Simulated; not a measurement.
Geometry optimisation: input, command and trajectory.

```yaml
crystal:
  lattice:
    - [4.469615653, 0.0, 0.0]
    - [0.0, 4.469615653, 0.0]
    - [0.0, 0.0, 4.469615653]
  atoms:
    - { symbol: Sc, position: [0.5, 0.5, 0.0] }
    - { symbol: Sc, position: [0.0, 0.5, 0.5] }
    - { symbol: Sc, position: [0.5, 0.0, 0.5] }
    - { symbol: In, position: [0.0, 0.0, 0.0] }
    - { symbol: "N", position: [0.5, 0.5, 0.5] }
basis:
  ecutwfc: 420
kpoints:
  mp_grid: { grid: [8, 8, 8] }
hamiltonian:
  xc: pbe
  dispersion: d3bj
scf:
  occupations: { method: gaussian, width: 0.1 }
output:
  forces: true
  stress: true
  eigenvalues: true
relax:
  adjacent_minimum: "off"
  f_tol: 0.005
  max_steps: 50
  cell: { stress_tol: 0.05 }
```

```bash
dft run input.yaml --threads 1 --pin off --max-ram 2560MiB --backend cpu --events-out ev --progress --plain --runs-dir out
```

These are results of DFT PBE+D3(BJ), scalar-relativistic, plane waves, PAW, not measurements.

Of 5 frames 5 are shown, positions in Å and forces in eV/Å; the SCF threshold varies from step to step. Steps run on the plane waves of an earlier cell, with a Pulay correction in the pressure. The basis is chosen afresh for the last frame, the zero of the energies, and at times for earlier ones too; energy and pressure step there, also at an unchanged geometry.

```xyz
5
Lattice="4.4696 0.0000 0.0000 0.0000 4.4696 0.0000 0.0000 0.0000 4.4696" Properties=species:S:1:pos:R:3:forces:R:3 pbc="T T T" step=1 free_energy_over_end_meV_per_atom=7.18 pressure_GPa=-3.67
Sc    2.2348    2.2348    0.0000    0.0000    0.0000    0.0000
Sc    0.0000    2.2348    2.2348    0.0000    0.0000    0.0000
Sc    2.2348    0.0000    2.2348    0.0000    0.0000    0.0000
In    0.0000    0.0000    0.0000    0.0000    0.0000    0.0000
N     2.2348    2.2348    2.2348    0.0000    0.0000    0.0000
5
Lattice="4.3958 0.0000 0.0000 0.0000 4.3958 0.0000 0.0000 0.0000 4.3958" Properties=species:S:1:pos:R:3:forces:R:3 pbc="T T T" step=2 free_energy_over_end_meV_per_atom=0.80 pressure_GPa=1.81
Sc    2.1979    2.1979    0.0000    0.0000    0.0000    0.0000
Sc    0.0000    2.1979    2.1979    0.0000    0.0000    0.0000
Sc    2.1979    0.0000    2.1979    0.0000    0.0000    0.0000
In    0.0000    0.0000    0.0000    0.0000    0.0000    0.0000
N     2.1979    2.1979    2.1979    0.0000    0.0000    0.0000
5
Lattice="4.4196 0.0000 0.0000 0.0000 4.4196 0.0000 0.0000 0.0000 4.4196" Properties=species:S:1:pos:R:3:forces:R:3 pbc="T T T" step=3 free_energy_over_end_meV_per_atom=-0.44 pressure_GPa=-0.09
Sc    2.2098    2.2098    0.0000    0.0000    0.0000    0.0000
Sc    0.0000    2.2098    2.2098    0.0000    0.0000    0.0000
Sc    2.2098    0.0000    2.2098    0.0000    0.0000    0.0000
In    0.0000    0.0000    0.0000    0.0000    0.0000    0.0000
N     2.2098    2.2098    2.2098    0.0000    0.0000    0.0000
5
Lattice="4.4184 0.0000 0.0000 0.0000 4.4184 0.0000 0.0000 0.0000 4.4184" Properties=species:S:1:pos:R:3:forces:R:3 pbc="T T T" step=4 free_energy_over_end_meV_per_atom=-0.45 pressure_GPa=0.00
Sc    2.2092    2.2092    0.0000    0.0000    0.0000    0.0000
Sc    0.0000    2.2092    2.2092    0.0000    0.0000    0.0000
Sc    2.2092    0.0000    2.2092    0.0000    0.0000    0.0000
In    0.0000    0.0000    0.0000    0.0000    0.0000    0.0000
N     2.2092    2.2092    2.2092    0.0000    0.0000    0.0000
5
Lattice="4.4184 0.0000 0.0000 0.0000 4.4184 0.0000 0.0000 0.0000 4.4184" Properties=species:S:1:pos:R:3:forces:R:3 pbc="T T T" step=5 free_energy_over_end_meV_per_atom=0.00 pressure_GPa=-0.03
Sc    2.2092    2.2092    0.0000    0.0000    0.0000    0.0000
Sc    0.0000    2.2092    2.2092    0.0000    0.0000    0.0000
Sc    2.2092    0.0000    2.2092    0.0000    0.0000    0.0000
In    0.0000    0.0000    0.0000    0.0000    0.0000    0.0000
N     2.2092    2.2092    2.2092    0.0000    0.0000    0.0000
```

Time: 29 s on 1 thread of Arm Neoverse V2 (shared host), peak memory 0.4 GiB.

Spin polarisation was left out, and a magnetic state may lie lower.